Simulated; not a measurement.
Two inputs for Na₃PaF₈

This input was run with an electronic-structure code:

```yaml
crystal:
  lattice:
    - [-2.72075, 2.72075, 5.4241]
    - [2.72075, -2.72075, 5.4241]
    - [2.72075, 2.72075, -5.4241]
  atoms:
    - { symbol: Na, position: [0.25, 0.75, 0.5] }
    - { symbol: Na, position: [0.75, 0.25, 0.5] }
    - { symbol: Na, position: [0.5, 0.5, 0.0] }
    - { symbol: Pa, position: [0.0, 0.0, 0.0] }
    - { symbol: F, position: [0.35021, 0.35021, 0.4666] }
    - { symbol: F, position: [0.35021, 0.88361, 0.0] }
    - { symbol: F, position: [0.88361, 0.88361, 0.5334] }
    - { symbol: F, position: [0.88361, 0.35021, 0.0] }
    - { symbol: F, position: [0.64979, 0.11639, 0.0] }
    - { symbol: F, position: [0.64979, 0.64979, 0.5334] }
    - { symbol: F, position: [0.11639, 0.64979, 0.0] }
    - { symbol: F, position: [0.11639, 0.11639, 0.4666] }
kpoints:
  mp_grid: { grid: [3, 3, 3] }
scf:
  occupations: { method: fermi_dirac, width: 0.02 }
hamiltonian:
  xc: pbe
  pseudopotentials: { kind: paw }
output:
  forces: true
  stress: true
  populations: true
  efg: { quadrupole_moments_barn: { Na: 0.104 }, contact_densities: true }
```

```sh
dft run input.yaml --threads 1 --pin off --max-ram 3072MiB --backend cpu --events-out ev --progress --plain --runs-dir out
```

It converged. Of its output the block on the nuclei alone is shown, without the SCF iterations, energies, forces and stress (one atom of each set):

```
--- PAW observables at the nuclei: V_zz in 10²¹ V/m², potentials from the cell's mean, atoms counted from 1 ---
  atom   1  Na V_zz =    -0.106384   η = 0.0000   by run symmetry: allowed   C_q = -0.2675 MHz
            electrostatic potential = -979.265911 V   contact ρ = 5903.832926 e/Å³
  atom   3  Na V_zz =    +0.255608   η = 0.0000   by run symmetry: allowed   C_q = +0.6428 MHz
            electrostatic potential = -979.238722 V   contact ρ = 5903.823310 e/Å³
  atom   4  Pa V_zz =    +0.347621   η = 0.0000   by run symmetry: allowed
            electrostatic potential = -20801.628149 V   contact ρ = 33738263.841113 e/Å³
  atom   5  F  V_zz =    +4.394495   η = 0.0081   by run symmetry: allowed
            electrostatic potential = -737.265636 V   contact ρ = 3127.660175 e/Å³
```

(1) Can these gradients be trusted, and how do they compare with a run on standard settings?

## Answers

(1) They agree with the standard run. Against the standard input the change is `kpoints.mp_grid.grid`: [5, 5, 5] → [3, 3, 3]. A site carries the number of its first atom; V_zz in 10²¹ V/m².

```
site  V_zz standard  η standard  V_zz here  η here
 Na1          -0.11        0.00      -0.11    0.00
 Na3           0.26        0.00       0.26    0.00
  Pa           0.35        0.00       0.35    0.00
   F           4.39        0.01       4.39    0.01
```

All printed values agree. SCF iterations: 6 and 6. In the changed run the k-mesh is coarser than the standard one, yet the gradients stay close to the reference.

On the reference run: The largest force is 0.3 eV/Å, so the atoms aren't at the calculated equilibrium and relaxing them would move these values. Spin–orbit coupling is left out, which shifts gradients on Pa by tens of per cent.

Cost: of two timed runs behind this (inputs of 12 atoms), the shorter needed 4.4 s of wall time and the longer 7.9 s, on one thread of Intel Xeon 6975P-C (Granite Rapids). The hosts were shared, and the program was a development build.
